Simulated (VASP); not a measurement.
A calculation with VASP 6.6.1 of TiRh (ASE script, Cartesian positions):

The input run.py:

```python
from ase.calculators.vasp import Vasp
from ase.dft.bandgap import bandgap
from ase.io import read

atoms = read('TiRh.xyz')
calc = Vasp(
    directory='calc',
    xc='pbe',
    pp='PBE',
    setups={'base': 'minimal', 'Rh': '_GW', 'Ti': '_sv_GW'},
    prec='Accurate',
    encut=550,
    ediff=1e-07,
    ismear=0,
    sigma=0.02,
    lreal=False,
    lasph=True,
    nelm=100,
    algo='Normal',
    isif=2,
    lwave=False,
    lcharg=False,
    kpts=[9, 9, 8],
    gamma=True,
    nbands=18,
)
atoms.calc = calc

print('energy (eV):', atoms.get_potential_energy())
print('free energy (eV):', atoms.get_potential_energy(force_consistent=True))
print('forces (eV/A):')
print(atoms.get_forces())
print('stress (eV/A^3, Voigt):', atoms.get_stress())
print('Fermi level (eV):', calc.get_fermi_level())
gap, top, bottom = bandgap(calc)
print('band gap (eV):', gap, 'from (spin, k, band)', top, 'to', bottom)
```

The input TiRh.xyz:

```xyz
2
Lattice="2.9880000000 0.0000000000 0.0000000000 0.0000000000 2.9880000000 0.0000000000 0.0000000000 0.0000000000 3.3500000000" Properties=species:S:1:pos:R:3 pbc="T T T"
Rh     0.0000000000      0.0000000000      0.0000000000
Ti     1.4940000000      1.4940000000      1.6750000000
```

Potentials or basis: VASP PAW PBE potentials, release 64 (Rh_GW, Ti_sv_GW).

Run with:

```sh
$ python run.py
```

Task: Write the same calculation in another form: native input, structure from a POSCAR.

Result: As run:

Contents of INCAR:

```
PREC = Accurate ; ENCUT = 550
EDIFF = 1E-7 ; ISMEAR = 0
SIGMA = 0.02 ; LREAL = F
LASPH = T ; NELM = 80
ALGO = Normal ; ISIF = 2
LWAVE = F ; LCHARG = F
GGA = PE
```

File KPOINTS:

```
regular mesh
0
Gamma
  9 9 8
```

File POSCAR:

```
TiRh
1.0
    2.9880000000      0.0000000000      0.0000000000
    0.0000000000      2.9880000000      0.0000000000
    0.0000000000      0.0000000000      3.3500000000
Rh Ti
1 1
Cartesian
    0.0000000000      0.0000000000      0.0000000000
    1.4940000000      1.4940000000      1.6750000000
```

Potentials or basis: VASP PAW PBE potentials, release 64 (Rh_GW, Ti_sv_GW).

The run is started by

```bash
$ cat potpaw_PBE.64/Rh_GW/POTCAR potpaw_PBE.64/Ti_sv_GW/POTCAR > POTCAR
$ mpirun -np 1 vasp_std > vasp.out
```

Both were run:

|  | ASE script, Cartesian positions | native input, structure from a POSCAR |
| --- | --- | --- |
| Pressure | -0.6 GPa | -0.6 GPa |
| Band gap on the k mesh | none (metal or under the smearing width) | none (metal or under the smearing width) |

Keys that steer only the numerical path or the files written may differ.

Of two timed runs behind this (PBE single point; inputs of 2 atoms), the shorter took 46 s of wall time and the longer 49 s, on one MPI rank of Intel Xeon Platinum 8488C (Sapphire Rapids). The hosts were shared with other jobs, which can slow a run.
